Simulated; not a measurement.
ZrPbO3: a ladder of calculations

Cell of run 1: a computed structure from the Materials Project (it need not be an observed phase), atoms as given.

```cif
data_ZrPbO3
_symmetry_space_group_name_H-M 'Pnma'
_symmetry_Int_Tables_number 62
_cell_length_a 5.9274
_cell_length_b 8.3543
_cell_length_c 5.8893
_cell_angle_alpha 90.000
_cell_angle_beta 90.000
_cell_angle_gamma 90.000
loop_
_atom_site_label
_atom_site_type_symbol
_atom_site_symmetry_multiplicity
_atom_site_Wyckoff_symbol
_atom_site_fract_x
_atom_site_fract_y
_atom_site_fract_z
Zr Zr 4 a 0.0000 0.0000 0.0000
Pb Pb 4 c 0.5239 0.2500 0.0069
O9 O 4 c 0.0158 0.7500 0.0772
O10 O 8 d 0.2875 0.0402 0.2115
```

One atom of each set is listed.

All runs are DFT with the program (plane waves and PAW, scalar-relativistic unless spin–orbit coupling is named, Γ-centred meshes, Fermi–Dirac smearing where given) in this cell.

Run 1: PBE, gradients read without the response of the cores, atoms as given; 420 eV, 4×3×4 k-points, smearing 0.02 eV.
Run 2: r2SCAN, gradients read without the response of the cores, atoms as given; 500 eV, 4×3×4 k-points, smearing 0.02 eV.
Run 3: PBE with spin–orbit coupling, gradients read without the response of the cores, atoms as given; 420 eV, 4×3×4 k-points, smearing 0.02 eV.
Run 4: LDA, gradients read without the response of the cores, atoms as given; 420 eV, 4×3×4 k-points, smearing 0.02 eV; the PAW files are those made for PBE.

**Question.** What does each run give, and what moves the gradients most?

**Answer.** 

```csv
run,Zr V_zz (η),Pb V_zz (η),O9 V_zz (η),O10 V_zz (η)
1,0.91 (0.52),-9.60 (0.59),-1.23 (0.94),-1.32 (0.31)
2,0.89 (0.64),-9.37 (0.60),-1.12 (0.95),-1.20 (0.32)
3,0.91 (0.51),-10.02 (0.59),-1.35 (0.97),-1.45 (0.26)
4,0.90 (0.54),-9.89 (0.59),-1.52 (0.74),-1.61 (0.25)
```

V_zz in 10²¹ V/m². Against run 1, the gradient tensors on these sites move by at most 0.23 in run 2 (Pb), 0.43 in run 3 (Pb), 0.29 in run 4 (Pb). Taken one at a time, the functional (between the two that differ most) moves the tensors on these sites by up to 0.52 (largest principal value of the change, on Pb), spin–orbit coupling by 0.43 (Pb).

The cell isn't the equilibrium one in runs 2, 4 (calculated pressure -6, -11 GPa), and the entry's cell may itself be off.

Timing: 4 timed runs behind this (inputs of 20 atoms) took 37 s to 5.8 min of wall time each, on one thread of Intel Xeon Platinum 8488C (Sapphire Rapids). Launch command: `dft run input.yaml --threads 1 --pin off --max-ram 3072MiB --backend cpu --events-out ev --progress --plain --runs-dir out`. The hosts were shared, and the program was a development build.
